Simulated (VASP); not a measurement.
Wanted: the native input for a VASP 6.6.1 run.

| Item | Value |
| --- | --- |
| Task | single point |
| Functional | LDA |
| Potentials or basis | VASP PAW LDA potentials, release 64 (Ge_d, Se) |
| Cutoff | 520 eV |
| k mesh | 10 × 10 × 10 |
| Occupations | gaussian, width 0.03 eV |
| Spin | no spin polarisation |
| Dipole correction | no |
| Further INCAR settings | ALGO = Fast; EDIFF = 1e-06; NBANDS = 17 |

The structure of GeSe lies in POSCAR:

```
GeSe
1.0
    0.1206759667      2.7583078106      2.7583078106
    2.7583078106      0.1206759667      2.7583078106
    2.8789837773      2.8789837773      0.0000000000
Ge Se
1 1
Direct
    0.0000000000      0.0000000000      0.0000000000
    0.5000000000      0.5000000000      0.5000000000
```

The cell comes from a database or a generator and needn't be the stable form of this composition.

The cell isn't the ideal one: strain +0.0875 x Voigt [0, 0, 0, 0, 0, 1], atoms carried along.

One way to write it, as run:

INCAR

```
SYSTEM = GeSe
PREC = Accurate
ENCUT = 520
EDIFF = 1E-6
ISMEAR = 0
SIGMA = 0.03
LREAL = .False.
LASPH = .True.
NELM = 100
ALGO = Fast
ISIF = 2
LWAVE = .False.
LCHARG = .True.
GGA = CA
LELF = .True.
LVHAR = .True.
NBANDS = 17
```

KPOINTS

```
Automatic mesh
0
Gamma
  10 10 10
  0 0 0
```

Potentials or basis: VASP PAW LDA potentials, release 64 (Ge_d, Se).

The run is started by

```sh
$ cat potpaw_LDA.64/Ge_d/POTCAR potpaw_LDA.64/Se/POTCAR > POTCAR
$ mpirun -np 1 vasp_std > vasp.out
```

Results of the run:

The pressure is 0.1 GPa. The band gap on the k mesh is none (metal or under the smearing width).

It took 86 s on 1 thread of Intel(R) Xeon(R) 6975P-C (Granite Rapids) (shared host), peak memory 0.24 GiB.
